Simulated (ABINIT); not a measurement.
Li2O:

```
O Li
1.0
     0.00000    2.32685    2.32685
     2.32685    0.00000    2.32685
     2.32685    2.32685    0.00000
O Li
1 2
Direct
  0.00000 0.00000 0.00000
  0.25000 0.25000 0.25000
  0.75000 0.75000 0.75000
```

The cell comes from a database or a generator and needn't be the stable form of this composition.

Base run:

```yaml
Program: ABINIT 10.8.3 (patched build)
Functional: PBE0
Potentials_or_basis: SPMS NC PBE v1.0
Cutoff: 952 eV
k_mesh: 6 × 6 × 6
Occupations: fermi-dirac, width 0.05 eV
Spin: no spin polarisation
```

Its results: band gap on the k mesh 6.33 eV, indirect (least direct gap 6.55 eV).

Q: After a change of settings the same cell gave: band gap on the k mesh 5.41 eV, indirect (least direct gap 5.59 eV). Which change was it?
A. share of exact exchange from 0.15 to 0.35
B. share of exact exchange from 0.15 to 0.25
C. share of exact exchange from 0.15 to 0.05

A: C.

Caveats: exact exchange is summed on a coarse mesh, which widens gaps by tenths of an eV.

Run times: 4 timed runs behind this (PBE0 single point; inputs of 3 atoms) took 1.7 to 4.3 min of wall time each, on 4 MPI ranks of Arm Neoverse V2. Launch command: `mpirun --bind-to none -np 4 abinit run.abi > log 2>&1`. The hosts were shared with other jobs.
